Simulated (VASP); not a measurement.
## TlCl in VASP: the effect of exact exchange

The system is TlCl.

```xyz
2
Lattice="0.0000 3.2196 3.2196 3.2196 0.0000 3.2196 3.2196 3.2196 0.0000" Properties=species:S:1:pos:R:3 pbc="T T T"
Tl    0.0000    0.0000    0.0000
Cl    3.2196    3.2196    3.2196
```

The cell comes from a database or a generator and needn't be the stable form of this composition.

Alike in all runs:

- Program: VASP 6.6.1
- Task: single point
- Functional: HSE(alpha, omega)
- Potentials or basis: VASP PAW PBE potentials, release 64 (Tl_d, Cl)
- Cutoff: 520 eV
- k mesh: 4 × 4 × 4
- Occupations: fermi-dirac, width 0.05 eV
- Spin: no spin polarisation

| exact exchange | gap on the mesh (eV) |
| --- | --- |
| 0.05 | 2.58 |
| 0.1 | 2.73 |
| 0.15 | 2.89 |
| 0.2 | 3.04 |
| 0.25 | ? |
| 0.3 | 3.35 |
| 0.4 | 3.67 |
| 0.5 | 3.99 |

Q: What does the run with exact exchange 0.25 give?

A: gap on the mesh 3.20 eV.

Worked out: A straight line through the other rows of the gap on the mesh, of slope 3.13 eV per unit of exact exchange, gives 3.20 eV, against the run's 3.20.

Caveats: all runs use coarse meshes; spin-orbit coupling is left out, which as a rule narrows the gap of such compounds by several tenths of an eV.

A k mesh can miss the band edges.

Run times: 8 timed runs behind this (HSE(alpha single point; inputs of 2 atoms) took 73 s to 1.9 min of wall time each (median 1.7 min), on one MPI rank of Intel Xeon 6975P-C (Granite Rapids). Launch command: `mpirun -np 1 vasp_std > vasp.out`. The hosts were shared with other jobs, which can slow a run.
